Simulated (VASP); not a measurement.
LiAg:

```
CELL_PARAMETERS angstrom
3.16800 0.00000 0.00000
0.00000 3.16800 0.00000
0.00000 0.00000 3.16800
ATOMIC_POSITIONS crystal
Li 0.00000 0.00000 0.00000
Ag 0.50000 0.50000 0.50000
```

- Program: VASP 6.6.1
- Task: relaxation of cell and atoms
- Functional: LDA
- Potentials or basis: VASP PAW LDA potentials, release 64 (Li_sv, Ag)
- Cutoff: 600 eV
- k mesh: 14 × 14 × 14
- Occupations: gaussian, width 0.1 eV
- Spin: no spin polarisation

At the start: pressure -5.1 GPa; volume 15.90 Å³/atom.

Problem. Where does the relaxation end?

Solution. Over 4 steps the energy falls by 31.6 meV/atom and the volume is 14.13 Å³/atom (-11.1 %); space group Pm-3m (No. 221, to 0.05 Å).

The path:
```tsv
step	energy change (eV)	largest force (eV/Å)	pressure (GPa)	volume (Å³)
1	0.0000	0.0000	-5.13	31.79
2	-0.0542	0.0000	-2.33	29.51
3	-0.0631	0.0000	0.09	28.18
4	-0.0631	0.0000	0.04	28.25
```

Final structure:
```yaml
crystal:
  lattice:
    - [3.04571, 0.00000, 0.00000]
    - [0.00000, 3.04571, 0.00000]
    - [0.00000, 0.00000, 3.04571]
  atoms:
    - { symbol: Li, position: [0.00000, 0.00000, 0.00000] }
    - { symbol: Ag, position: [0.50000, 0.50000, 0.50000] }
```

Caveat: the cutoff is under 1.25 times the usual one of these potentials, so pressure, stress and relaxed cells hold a basis-set (Pulay) error; the volume moved by -11 % from the deposited cell, more than functionals usually miss.

Time and hardware: the LDA cell relaxation behind this (2 atoms in its input) needed 1.7 min (wall time) on one MPI rank of Intel Xeon Platinum 8488C (Sapphire Rapids). Launch command: `mpirun -np 1 vasp_std > vasp.out`. The host was shared with other jobs, which can slow a run.
